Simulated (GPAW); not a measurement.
# KI (Fm-3m) in GPAW: settings compared, part 2 of 2

GPAW 26.7.0. The steps go on from the part before.

## Step 4: Equation of state, RPBE+D3(BJ)

The input, run.py:

```python
import spglib
from ase import Atoms
from ase.calculators.mixing import SumCalculator
from ase.eos import EquationOfState
from ase.io import Trajectory, read
from ase.units import GPa
from dftd3.ase import DFTD3
from gpaw import GPAW, PW

atoms = read('KI.cif')
cell, positions, numbers = spglib.find_primitive(
    (atoms.cell[:], atoms.get_scaled_positions(), atoms.numbers), symprec=1e-4)
atoms = Atoms(numbers, cell=cell, scaled_positions=positions, pbc=True)

traj = Trajectory('eos.traj', 'w')
volumes, energies = [], []
for x in [0.94, 0.96, 0.98, 1.0, 1.02, 1.04, 1.06]:
    a = atoms.copy()
    a.set_cell(atoms.cell * x**(1 / 3), scale_atoms=True)
    calc = GPAW(mode=PW(600),
                xc='RPBE',
                kpts={'size': (5, 5, 5), 'gamma': True},
                occupations={'name': 'fermi-dirac', 'width': 0.05},
                nbands=16,
                convergence={'density': 1e-05, 'energy': 1e-05},
                maxiter=150,
                txt=f'eos-{x:.2f}.txt')
    a.calc = SumCalculator([calc, DFTD3(method='rpbe', damping='d3bj')])
    energies.append(a.get_potential_energy())
    volumes.append(a.get_volume())
    p = -a.get_stress()[:3].mean() / GPa
    calc.write(f'eos-{x:.2f}.gpw')
    traj.write(a)
    print(f'{x:.2f} {volumes[-1]:10.4f} A^3 {energies[-1]:14.6f} eV {p:9.3f} GPa', flush=True)

v0, e0, B = EquationOfState(volumes, energies, eos='birchmurnaghan').fit()
print(f'V0 = {v0:.4f} A^3, E0 = {e0:.6f} eV, B0 = {B / GPa:.2f} GPa')
```

The input, KI.cif:

```cif
data_KI
_cell_length_a 7.06555000
_cell_length_b 7.06555000
_cell_length_c 7.06555000
_cell_angle_alpha 90.00000000
_cell_angle_beta 90.00000000
_cell_angle_gamma 90.00000000
_space_group_name_H-M_alt 'Fm-3m'
_space_group_name_Hall '-F 4 2 3'
_space_group_IT_number 225
loop_
_space_group_symop_operation_xyz
'x,y,z'
'-x,-y,-z'
'-y,x,z'
'y,-x,-z'
'-x,-y,z'
'x,y,-z'
'y,-x,z'
'-y,x,-z'
'x,-y,-z'
'-x,y,z'
'-y,-x,-z'
'y,x,z'
'-x,y,-z'
'x,-y,z'
'y,x,-z'
'-y,-x,z'
'z,x,y'
'-z,-x,-y'
'z,-y,x'
'-z,y,-x'
'z,-x,-y'
'-z,x,y'
'z,y,-x'
'-z,-y,x'
'-z,x,-y'
'z,-x,y'
'-z,-y,-x'
'z,y,x'
'-z,-x,y'
'z,x,-y'
'-z,y,x'
'z,-y,-x'
'y,z,x'
'-y,-z,-x'
'x,z,-y'
'-x,-z,y'
'-y,z,-x'
'y,-z,x'
'-x,z,y'
'x,-z,-y'
'-y,-z,x'
'y,z,-x'
'-x,-z,-y'
'x,z,y'
'y,-z,-x'
'-y,z,x'
'x,-z,y'
'-x,z,-y'
'x,y+1/2,z+1/2'
'-x,-y+1/2,-z+1/2'
'-y,x+1/2,z+1/2'
'y,-x+1/2,-z+1/2'
[... 63 lines left out ...]
'-z+1/2,y,-x+1/2'
'z+1/2,-x,-y+1/2'
'-z+1/2,x,y+1/2'
'z+1/2,y,-x+1/2'
'-z+1/2,-y,x+1/2'
'-z+1/2,x,-y+1/2'
'z+1/2,-x,y+1/2'
'-z+1/2,-y,-x+1/2'
'z+1/2,y,x+1/2'
'-z+1/2,-x,y+1/2'
'z+1/2,x,-y+1/2'
'-z+1/2,y,x+1/2'
'z+1/2,-y,-x+1/2'
'y+1/2,z,x+1/2'
'-y+1/2,-z,-x+1/2'
'x+1/2,z,-y+1/2'
'-x+1/2,-z,y+1/2'
'-y+1/2,z,-x+1/2'
'y+1/2,-z,x+1/2'
'-x+1/2,z,y+1/2'
'x+1/2,-z,-y+1/2'
'-y+1/2,-z,x+1/2'
'y+1/2,z,-x+1/2'
'-x+1/2,-z,-y+1/2'
'x+1/2,z,y+1/2'
'y+1/2,-z,-x+1/2'
'-y+1/2,z,x+1/2'
'x+1/2,-z,y+1/2'
'-x+1/2,z,-y+1/2'
'x+1/2,y+1/2,z'
'-x+1/2,-y+1/2,-z'
'-y+1/2,x+1/2,z'
'y+1/2,-x+1/2,-z'
'-x+1/2,-y+1/2,z'
'x+1/2,y+1/2,-z'
'y+1/2,-x+1/2,z'
'-y+1/2,x+1/2,-z'
'x+1/2,-y+1/2,-z'
'-x+1/2,y+1/2,z'
'-y+1/2,-x+1/2,-z'
'y+1/2,x+1/2,z'
'-x+1/2,y+1/2,-z'
'x+1/2,-y+1/2,z'
'y+1/2,x+1/2,-z'
'-y+1/2,-x+1/2,z'
'z+1/2,x+1/2,y'
'-z+1/2,-x+1/2,-y'
'z+1/2,-y+1/2,x'
'-z+1/2,y+1/2,-x'
'z+1/2,-x+1/2,-y'
'-z+1/2,x+1/2,y'
'z+1/2,y+1/2,-x'
'-z+1/2,-y+1/2,x'
'-z+1/2,x+1/2,-y'
'z+1/2,-x+1/2,y'
'-z+1/2,-y+1/2,-x'
'z+1/2,y+1/2,x'
'-z+1/2,-x+1/2,y'
'z+1/2,x+1/2,-y'
'-z+1/2,y+1/2,x'
'z+1/2,-y+1/2,-x'
'y+1/2,z+1/2,x'
'-y+1/2,-z+1/2,-x'
'x+1/2,z+1/2,-y'
'-x+1/2,-z+1/2,y'
'-y+1/2,z+1/2,-x'
'y+1/2,-z+1/2,x'
'-x+1/2,z+1/2,y'
'x+1/2,-z+1/2,-y'
'-y+1/2,-z+1/2,x'
'y+1/2,z+1/2,-x'
'-x+1/2,-z+1/2,-y'
'x+1/2,z+1/2,y'
'y+1/2,-z+1/2,-x'
'-y+1/2,z+1/2,x'
'x+1/2,-z+1/2,y'
'-x+1/2,z+1/2,-y'
loop_
_atom_site_label
_atom_site_type_symbol
_atom_site_symmetry_multiplicity
_atom_site_Wyckoff_symbol
_atom_site_fract_x
_atom_site_fract_y
_atom_site_fract_z
_atom_site_occupancy
I1 I 4 b 0.5000000000 0.0000000000 0.0000000000 1
K1 K 4 a 0.0000000000 0.0000000000 0.0000000000 1
```

Potentials or basis: the program's PAW data sets (release 1.2.1) made for this functional, pw.

On the command line:

```console
$ OMP_NUM_THREADS=1 python run.py
```

Standard output:

```text
__  _  _
 | _ |_)|_||  |
 |__||  | ||/\| - 26.7.0

Input parameters:
  mode=PW(ecut=600.0),
  convergence={'density': 1e-05, 'energy': 1e-05},
  kpts=MonkhorstPack(size=(5, 5, 5), gamma=True),
  maxiter=150,
  nbands=16,
  occupations=Occupations(name='fermi-dirac', width=0.05),
  xc=XC(name='RPBE')

Diagonalizing LCAO Hamiltonian
Converting LCAO to pw mode

                  I

       K

Atoms  # Å, Bohr magnetons
|   | symbol |        x |        y |        z |    initial magnetic moments |
|---|--------|----------|----------|----------|-----------------------------|
| 0 |      I | 3.460657 | 3.460657 | 3.460657 | ( 0.0000,  0.0000,  0.0000) |
| 1 |      K | 0.000000 | 0.000000 | 0.000000 | ( 0.0000,  0.0000,  0.0000) |

Unit cell  # Å
| periodic |        x |        y |        z |  lengths |    angles |
|----------|----------|----------|----------|----------|-----------|
|      yes | 0.000000 | 3.460657 | 3.460657 | 4.894109 | 60.000000 |
|      yes | 3.460657 | 0.000000 | 3.460657 | 4.894109 | 60.000000 |
|      yes | 3.460657 | 3.460657 | 0.000000 | 4.894109 | 60.000000 |

Number of symmetries: 48
Symmetry operations  # r_c * U_cc + t_c -> r_c
|    | kind |            matrix            |
|----|------|------------------------------|
|  0 |  σ   |  1, 0, 0,  1, 0,-1,  1,-1, 0 |
|  1 |  C2  |  1, 0, 0,  1,-1, 0,  1, 0,-1 |
|  2 |  E   |  1, 0, 0,  0, 1, 0,  0, 0, 1 |
|  3 |  σ   |  1, 0, 0,  0, 0, 1,  0, 1, 0 |
|  4 |  C4  |  1, 0,-1,  1, 0, 0,  1,-1, 0 |
|  5 |  S6  |  1, 0,-1,  1,-1, 0,  1, 0, 0 |
|  6 |  σ   |  1, 0,-1,  0, 1,-1,  0, 0,-1 |
|  7 |  C3  |  1, 0,-1,  0, 0,-1,  0, 1,-1 |
|  8 |  S6  |  1,-1, 0,  1, 0, 0,  1, 0,-1 |
|  9 |  C4  |  1,-1, 0,  1, 0,-1,  1, 0, 0 |
| 10 |  C3  |  1,-1, 0,  0,-1, 1,  0,-1, 0 |
| 11 |  σ   |  1,-1, 0,  0,-1, 0,  0,-1, 1 |
| 12 |  σ   |  0, 1, 0,  1, 0, 0,  0, 0, 1 |
| 13 |  C4  |  0, 1, 0,  0, 1,-1, -1, 1, 0 |
| 14 |  C3  |  0, 1, 0,  0, 0, 1,  1, 0, 0 |
| 15 |  S6  |  0, 1, 0, -1, 1, 0,  0, 1,-1 |
| 16 |  C2  |  0, 1,-1,  1, 0,-1,  0, 0,-1 |
| 17 |  σ   |  0, 1,-1,  0, 1, 0, -1, 1, 0 |
| 18 |  S4  |  0, 1,-1,  0, 0,-1,  1, 0,-1 |
| 19 |  C4  |  0, 1,-1, -1, 1, 0,  0, 1, 0 |
| 20 |  C3  |  0, 0, 1,  1, 0, 0,  0, 1, 0 |
| 21 |  σ   |  0, 0, 1,  0, 1, 0,  1, 0, 0 |
| 22 |  S6  |  0, 0, 1,  0,-1, 1, -1, 0, 1 |
| 23 |  C4  |  0, 0, 1, -1, 0, 1,  0,-1, 1 |
| 24 |  S4  |  0, 0,-1,  1, 0,-1,  0, 1,-1 |
| 25 |  C3  |  0, 0,-1,  0, 1,-1,  1, 0,-1 |
| 26 |  C2  |  0, 0,-1,  0,-1, 0, -1, 0, 0 |
| 27 |  S6  |  0, 0,-1, -1, 0, 0,  0,-1, 0 |
| 28 |  S4  |  0,-1, 1,  1,-1, 0,  0,-1, 0 |
| 29 |  C4  |  0,-1, 1,  0, 0, 1, -1, 0, 1 |
[... 90 lines left out ...]
    Z:       19.0
    valence: 9
    core:    10
    charge:  0.0  # [|e|]
    compensation charges:
      type: gauss
      rc: 0.35  # [Å]
      lmax: 2
    cutoffs:
      filter: 1.91  # [Å]
      core: 1.27  # [Å]
    projectors
    | kind |    occ | energy [eV] | rcut [Å] |
    |------|--------|-------------|----------|
    |   3s |  2.000 |     -35.407 |    1.122 |
    |   4s |  1.000 |      -2.277 |    1.122 |
    |   3p |  6.000 |     -18.838 |    1.106 |
    |    p |        |       8.374 |    1.106 |
    |    d |        |       0.000 |    0.937 |

    Using partial waves for K as LCAO basis

Reference energy: -209936.841747  # eV

eigensolver:
  PPCG
  Converge bands: occupied
  niter=2

density mixing:
  MSR1-Mixer
  Pratt-step length: 0.05
  Maximum mixing coefficient: 0.75
  Old densities: 10
  SVD Regularization: 0.005
  Good broyden scale: 1.0
  Trust region scale: 1.0
  Backstep threshold: 4.0
  History deletion threshold: 6.0
  Fourier metric: weight=20.0, sigma=0.015

occupation numbers:
  Fermi-Dirac:
    width: 0.0500  # eV

poisson solver:
  ecut: 4800.0  # eV

xc functional:
  name: RPBE with 2 nearest neighbor stencil

convergence criteria:
- Maximum integral of absolute [dens]ity change: 1e-05 electrons / valence electron
- Maximum [total energy] change in last 3 cyles: 1e-05 eV / valence electron
- Maximum integral of absolute [eigenst]ate change: 4e-08 eV^2 / valence electron
maximum number of iterations: 150

SCF iterations
|iter     | |      energy | eigst |  dens |
|---------|-|-------------|-------|-------|
|iter:   1| |   -5.343820 | -0.27 |       |
|iter:   2| |   -5.336689 | -2.27 | -1.35 |
|iter:   3| |   -5.288162 | -2.14 | -1.38 |
|iter:   4| |   -5.294907 | -3.22 | -1.75 |
|iter:   5| |   -5.297246 | -4.13 | -2.14 |
|iter:   6| |   -5.297389 | -5.31 | -2.92 |
|iter:   7| |   -5.297405c| -6.28 | -3.53 |
|iter:   8| |   -5.297407c| -6.93 | -4.00 |
|iter:   9| |   -5.297407c| -7.54c| -5.01c|

Converged in 9 steps
Energy contributions relative to reference atoms: (reference = -209936.841747)

Energy contributions:
  Kinetic:           9.269670
  Coulomb:          -7.702637
  Zero:             -0.719680
  External:          0.000000
  Xc:               -6.144759
  Entropy:           0.000000
  Spinorbit:         0.000000
  ----------------------------
  Free energy:      -5.297407
  Extrapolated:     -5.297407

dipole moment: (-25.277852, -25.277852, -25.277852)  # |e|*Ang

Fermi level: 2.891
Eigenvalues  # (at kpt = [0.000, 0.000, 0.000])
| band index |      eig [eV] | occ [0-2] |
|------------|---------------|-----------|
|          0 |       -27.494 |     2.000 |
|          1 |       -10.972 |     2.000 |
|          2 |       -10.972 |     2.000 |
|          3 |       -10.972 |     2.000 |
|          4 |        -9.541 |     2.000 |
|          5 |         0.982 |     2.000 |
[... 8 lines left out ...]
|         14 |        11.257 |     0.000 |
|         15 |        14.513 |     0.000 |

Gap: 4.439 eV
Transition (v -> c):
  (s=0, k=0, n=7, [0.00, 0.00, 0.00]) -> (s=0, k=0, n=8, [0.00, 0.00, 0.00])
No difference between direct/indirect transitions

Stress tensor  # eV/Ang^3
|         x |         y |         z |
|-----------|-----------|-----------|
| -0.017606 |  0.000000 | -0.000000 |
|  0.000000 | -0.017606 |  0.000000 |
| -0.000000 |  0.000000 | -0.017606 |

# Writing to eos-0.94.gpw (mode='')
```

What came out:

```
Equilibrium volume : outside the volumes run
```

Energy against volume, from the lowest point:
```
volume (Å³/atom)  energy (meV/atom)
          41.445               0.00
          42.327              23.61
          43.209              47.76
          44.091              72.03
          44.973              96.47
          45.854             120.98
          46.736             145.51
```

## Step 5: Equation of state, BEEF-vdW

Changes to run.py since step 4:

```diff
@@ -2,3 +2,2 @@
 from ase import Atoms
-from ase.calculators.mixing import SumCalculator
 from ase.eos import EquationOfState
@@ -6,3 +5,2 @@
 from ase.units import GPa
-from dftd3.ase import DFTD3
 from gpaw import GPAW, PW
@@ -20,3 +18,3 @@
     calc = GPAW(mode=PW(600),
-                xc='RPBE',
+                xc={'name': 'BEEF-vdW', 'backend': 'libvdwxc'},
                 kpts={'size': (5, 5, 5), 'gamma': True},
@@ -27,9 +25,8 @@
                 txt=f'eos-{x:.2f}.txt')
-    a.calc = SumCalculator([calc, DFTD3(method='rpbe', damping='d3bj')])
-    energies.append(a.get_potential_energy())
+    a.calc = calc
+    energies.append(a.get_potential_energy(force_consistent=True))
     volumes.append(a.get_volume())
-    p = -a.get_stress()[:3].mean() / GPa
     calc.write(f'eos-{x:.2f}.gpw')
     traj.write(a)
-    print(f'{x:.2f} {volumes[-1]:10.4f} A^3 {energies[-1]:14.6f} eV {p:9.3f} GPa', flush=True)
+    print(f'{x:.2f} {volumes[-1]:10.4f} A^3 {energies[-1]:14.6f} eV', flush=True)
```

KI.cif is that of step 4.

Potentials or basis: GPAW PAW data sets (gpaw-data 1.2.1), pw.

On the command line:

```console
$ OMP_NUM_THREADS=1 python run.py
```

Results (log left out):

```
Equilibrium volume : 47.65 Å³/atom (rough: see the caveat)
Bulk modulus       : 10.0 GPa (rough)
```

Energy against volume, from the lowest point:
```
volume (Å³/atom)  energy (meV/atom)
          41.445              33.08
          42.327              23.04
          43.209              15.26
          44.091               9.22
          44.973               4.69
          45.854               1.64
          46.736               0.00
```

Caveat: the minimum lies near or beyond the end of the volumes run; the PAW data sets were made with another functional, which shifts forces and pressure a little.

## Step 6: The runs side by side

```tsv
task	level	potentials or basis	spin	band path	band points	spin axis theta (degrees)	spin axis phi (degrees)	gap on the mesh (eV)	pressure (GPa)
band structure	LDA	the program's PAW data sets (release 1.2.1) made for this functional, pw	SOC, no magnetisation	GXWKGLUWLK,UX	80	0	0	3.23	-1.3
band structure	r4SCAN	GPAW PAW data sets (gpaw-data 1.2.1), pw	SOC, no magnetisation	GXWKGLUWLK,UX	60	90	45	4.20	0.1
equation of state	RPBE+D3(BJ)	the program's PAW data sets (release 1.2.1) made for this functional, pw	off	-	-	-	-	-	-
equation of state	BEEF-vdW	GPAW PAW data sets (gpaw-data 1.2.1), pw	off	-	-	-	-	-	-
```

Alike in all rows: cell as given; k mesh 5 × 5 × 5; cutoff (eV) 600; smearing fermi-dirac 0.05 eV.

Caveats: spin-orbit coupling was added after a scalar SCF, so levels and gaps hold it while energy, forces, pressure and moments don't (some runs); this program's spin-orbit splittings come out too wide for heavy elements (some runs); the PAW data sets were made with another functional, which shifts forces and pressure a little (some runs); the minimum lies near or beyond the end of the volumes run (some runs).

Absolute energies hang on the potentials; compare differences alone.

## Step 7: Comparison with measurements

Step 2. Measured gap of KI: 6.32 eV (a printed reference work, monograph). This calculation gives 3.24 eV (-3.08 eV). The value is that of LDA, without temperature or zero-point motion. Semilocal functionals fall short of measured gaps as a rule.

Step 3. A measured gap of KI is 6.32 eV (a printed reference work, monograph); the calculated 4.21 eV misses it by -2.11 eV. The value is that of r4SCAN, without temperature or zero-point motion.
